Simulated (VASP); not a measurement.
NaFeO2 in VASP: the effect of functional

Crystal: NaFeO2.

```
CELL_PARAMETERS angstrom
1.50900 0.87122 5.33705
-1.50900 0.87122 5.33705
0.00000 -1.74245 5.33705
ATOMIC_POSITIONS crystal
Fe 0.50000 0.50000 0.50000
Na 0.00000 0.00000 0.00000
O 0.23486 0.23486 0.23486
O 0.76514 0.76514 0.76514
```

The cell is a database's computed one.

Alike in all runs:

| Quantity | Value |
| --- | --- |
| Program | VASP 6.6.1 |
| Task | band structure |
| Cutoff | 520 eV |
| k mesh | 7 × 7 × 7 |
| Occupations | fermi-dirac, width 0.05 eV |
| Spin | collinear spin, ferromagnetic start |
| Starting moments | [3.0, 0.0, 0.0, 0.0] μB |

| functional | potentials or basis | moment (μB) |
| --- | --- | --- |
| LDA | VASP PAW LDA potentials, release 64 (Fe, Na_pv, O) | ? |
| PBEsol | VASP PAW PBE potentials, release 64 (Fe, Na_pv, O) | 4.66 |
| RPBE | VASP PAW PBE potentials, release 64 (Fe, Na_pv, O) | 4.87 |
| revPBE | VASP PAW PBE potentials, release 64 (Fe, Na_pv, O) | 4.85 |
| BLYP | VASP PAW PBE potentials, release 64 (Fe, Na_pv, O) | 4.57 |
| AM05 | VASP PAW PBE potentials, release 64 (Fe, Na_pv, O) | 4.65 |
| PW91 | VASP PAW PBE potentials, release 64 (Fe, Na_pv, O) | 4.43 |
| r2SCAN | VASP PAW PBE potentials, release 64 (Fe, Na_pv, O) | 5.00 |

What does the run with functional LDA give?

Moment 2.54 μB.

Caveats: a cell with one magnetic atom can't hold antiferromagnetic order, which such compounds often take.

Runs at the PBE level aren't shown here.

Run times: 8 timed runs behind this (inputs of 4 atoms) took 5.4 to 24 min of wall time each (median 6.6 min), on one MPI rank of Intel Xeon Platinum 8559C (Emerald Rapids). Of these: PBEsol band structure, 5.4 min; RPBE band structure, 5.8 min; revPBE band structure, 6.3 min; BLYP band structure, 6.9 min; LDA band structure, 13 min; r2SCAN band structure, 24 min. This isn't a like-for-like benchmark. The hosts were shared with other jobs.
